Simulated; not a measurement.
# Structures of InGaN₂: which is lowest?

Plane-wave DFT with scalar-relativistic PAW potentials, cutoff 500 eV, Γ-centred meshes chosen by cell and gap, Gaussian smearing with energies taken to zero width. Every cell was relaxed (cell and atoms) in a run of its own, within the symmetry of its start. Functional: r2SCAN.

Relaxed structures (starts from databases or built by putting these elements on another compound's sites):
A. R3m, 4 atoms in the computed cell, a = 3.354 Å, c = 16.574 Å; sites (symmetry × multiplicity) Ga 3m × 3, In 3m × 3, N 3m × 3 + 3m × 3; start: built
B. P3m1, 4 atoms in the computed cell, a = 3.359 Å, c = 5.505 Å; sites (symmetry × multiplicity) In 3m. × 1, Ga 3m. × 1, N 3m. × 1 + 3m. × 1; start: database

Problem. Rank them by energy. Could pressure change the order?

Solution.
| structure | group | E − E(lowest) (meV/atom) | V (Å³/atom) | gap on mesh (eV) |
| --- | --- | --- | --- | --- |
| B | P3m1 | 0.0 | 13.45 | 0.67 |
| A | R3m | 8.3 | 13.46 | 0.53 |

B is lowest, 8 meV/atom under A. The two lowest differ in volume by under 3 %, too little for a first-order estimate of what pressure does to that pair (other pairs aren't weighed here); with rigid cells even 3 % in favour of the higher one would need about 3 GPa. Other structures may lie lower than all of these, and vibrations aren't counted.

Run times: of two timed runs behind this (r2SCAN cell relaxation; inputs of 4 atoms), the shorter took 2.3 min of wall time and the longer 3.1 min, on one thread of AMD EPYC 7R43 (Zen 3) or Arm Neoverse V1. Launch command: `dft run input.yaml --threads 1 --pin off --max-ram 2560MiB --backend cpu --events-out ev --progress --plain --runs-dir out`. The hosts were shared, so the times are rough. The program was a development build.
